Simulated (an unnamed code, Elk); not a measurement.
Bands of Ti

```
CELL_PARAMETERS angstrom
0.00000 2.03000 2.03000
2.03000 0.00000 2.03000
2.03000 2.03000 0.00000
ATOMIC_POSITIONS crystal
Ti 0.00000 0.00000 0.00000
```

The cell is COD entry 1534878, as deposited and not checked against the literature; nothing was relaxed.

Method: DFT, TB-mBJ exchange potential with LDA correlation, all-electron APW+lo, Dirac cores, scalar-relativistic bands in Elk 11.2.3 with local patches.

The runs use a Γ-centred 12×12×12 k mesh, Fermi–Dirac smearing of 0.0272 eV, R·Kmax = 8 on the mean sphere radius, lmax = 10, no spin polarisation; the unnamed code's LAPW agrees with Elk's plain run of this crystal in finding no gap (where the two part, Elk's levels and gaps are left out).

Points in fractions of the reciprocal vectors of this cell: Γ (0, 0, 0), X (0.5, 0, 0.5), U (0.625, 0.25, 0.625), K (0.375, 0.375, 0.75), L (0.5, 0.5, 0.5), W (0.5, 0.25, 0.75). The path joins them by straight lines in the order Γ–X–U–K–Γ–L–W–X; legs that retrace an earlier one aren't tabulated. Energies are in eV from the Fermi level.

Question: Is there a gap?

Answer: none: bands cross the Fermi level, a metal.

Question: List the levels between -20 and 10 eV at the symmetry points.

Answer: 
Γ: -5.77, 0.74 (×3), 2.47 (×2)
X: -2.67, -1.85, 3.51, 3.55, 3.71 (×2)
U: -1.80, -1.27, 0.78, 2.57, 3.30, 7.59, 8.46
K: -1.80, -1.27, 0.78, 2.57, 3.30, 7.59, 8.46
L: -2.53, 0.67 (×2), 1.06, 3.48 (×2), 8.62
W: -1.59, -0.39 (×2), 2.14, 3.71, 8.97 (×2)

Wall-clock times: unnamed code, 8.2 s on one thread (processor not recorded). The times give a sense of scale. Some hosts were shared, so the times are rough. The unnamed code was a development build.
